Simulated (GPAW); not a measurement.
HfN:

```
Hf N
1.0
     0.00000    2.25600    2.25600
     2.25600    0.00000    2.25600
     2.25600    2.25600    0.00000
Hf N
1 1
Direct
  0.00000 0.00000 0.00000
  0.50000 0.50000 0.50000
```

| Quantity | Value |
| --- | --- |
| Program | GPAW 26.7.0 |
| Task | relaxation of cell and atoms |
| Functional | PBEsol |
| Dispersion | D3(BJ) |
| Potentials or basis | PAW data sets generated in the run's folder for this functional |
| Cutoff | 800 eV |
| Basis | pw |
| k mesh | 10 × 10 × 10 |
| Occupations | fermi-dirac, width 0.05 eV |
| Spin | no spin polarisation |

At the start: pressure -7.1 GPa; volume 11.48 Å³/atom.

Problem. How do energy, volume and symmetry change on relaxing?

Solution. Over 3 steps the energy falls by 5.2 meV/atom and the volume is 11.20 Å³/atom (-2.5 %); space group Fm-3m (No. 225, to 0.05 Å).

Step by step:
| step | energy change (eV) | largest force (eV/Å) | pressure (GPa) | volume (Å³) |
| --- | --- | --- | --- | --- |
| 1 | 0.0000 | 0.0000 | -7.08 | 22.96 |
| 2 | -0.0077 | 0.0000 | -4.03 | 22.72 |
| 3 | -0.0104 | 0.0000 | 0.12 | 22.40 |

Final structure:
```yaml
crystal:
  lattice:
    - [0.00000, 2.23735, 2.23735]
    - [2.23735, 0.00000, 2.23735]
    - [2.23735, 2.23735, 0.00000]
  atoms:
    - { symbol: Hf, position: [0.00000, 0.00000, 0.00000] }
    - { symbol: N, position: [0.50000, 0.50000, 0.50000] }
```

Caveat: the real-space grid changes only in steps as the cell moves; pairwise dispersion overbinds metals, which lowers pressure and volume.

Timing: the PBEsol+D3(BJ) cell relaxation behind this (2 atoms in its input) took 51 s on one thread of Arm Neoverse V2. The host was shared with other jobs, which can slow a run.
